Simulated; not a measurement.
**ThSi2 in the AlB2-type structure**

**What was measured.** A cell as deposited of hexagonal ThSi2 (space group P6/mmm), temperature not stated, from the Crystallography Open Database (1961), has a, c = 4.136, 4.126 Å and 20.38 Å³/atom.

The computed numbers are results of HSE06, scalar-relativistic (no spin polarisation) in a plane-wave PAW code at 420 eV, 6×6×6 k-mesh, Gaussian smearing of 0.05 eV; PAW files: the program's generated set soft_2.

```cif
data_structure
_symmetry_space_group_name_H-M 'P6/mmm'
_symmetry_Int_Tables_number 191
_cell_length_a 4.1053
_cell_length_b 4.1053
_cell_length_c 4.1640
_cell_angle_alpha 90.000
_cell_angle_beta 90.000
_cell_angle_gamma 120.000
_cell_volume 60.78
loop_
_atom_site_label
_atom_site_type_symbol
_atom_site_symmetry_multiplicity
_atom_site_Wyckoff_symbol
_atom_site_fract_x
_atom_site_fract_y
_atom_site_fract_z
_atom_site_occupancy
Th1 Th 1 a 0.00000 0.00000 0.00000 1
Si1 Si 2 d 0.33333 0.66667 0.50000 1
```

The start was a prototype's sites filled with these elements; the Crystallography Open Database holds the compound in this structure.

The cell above was scaled in volume, and shape and atoms were relaxed at each volume within its symmetry. Energies are counted from the cell above.

The volume is at zero pressure for this level.

```csv
V (Å³/atom),ΔE (meV/atom),P (GPa)
19.45,11.6,5.0
19.85,2.4,2.2
20.26,0.0,-0.3
20.66,?,?
21.07,12.6,-4.5
```

(1) Fill in the withheld row.

(2) What do the points give for the equilibrium volume, the bulk modulus and its pressure derivative (third-order Birch–Murnaghan)?

Answers:

(1) ΔE (meV/atom): 3.6, P (GPa): -2.5.

(2) V0 = 20.21 Å³/atom, B0 = 120 GPa, B0′ = 4.9.

B0·V0 = 120.4 GPa × 20.21 Å³ = 15.19 eV/atom sets the scale: near the minimum ΔE ≈ ½ B0 V0 x², with x = V/V0 − 1, and a pressure of 1.2 GPa squeezes the volume by about 1 %. At the ends of the curve: x = −3.8 % predicts 10.8 meV/atom and the run gives 11.6; x = +4.2 % predicts 13.7 meV/atom and the run gives 12.6. The lopsidedness is anharmonic: atoms resist being pushed together more than being pulled apart.

**Against experiment.** HSE06 gives 4.105, 4.164 Å and 20.26 Å³/atom, −0.6 % in volume (−0.2 % in length) from the database's cell. The axes miss by −0.7 %, +0.9 %, so errors cancel in the volume. 

Spin–orbit coupling, which matters for such heavy elements, is left out. Pressures of hybrids are less tightly converged. For a metal under a hybrid functional this mesh is coarse. A displaced or strained copy of the relaxed cell lay 1.2 meV/atom lower, so the structure isn't a true minimum at this level, unless the mesh, which matters in a metal, makes it so.

Wall-clock times with 3 atoms in the input, where recorded: HSE06 fixed-volume relaxation (4 runs), 21 to 33 s each; HSE06 single point (2 runs), 25 s to 1.8 min each. They ran on 4 threads of AMD EPYC 9R45 (Zen 5). Launch command: `dft run input.yaml --threads 4 --pin off --max-ram 8192MiB --backend cpu --events-out ev --progress --plain --runs-dir out`. This isn't a like-for-like benchmark. The hosts were shared with other jobs. The program was a development build.
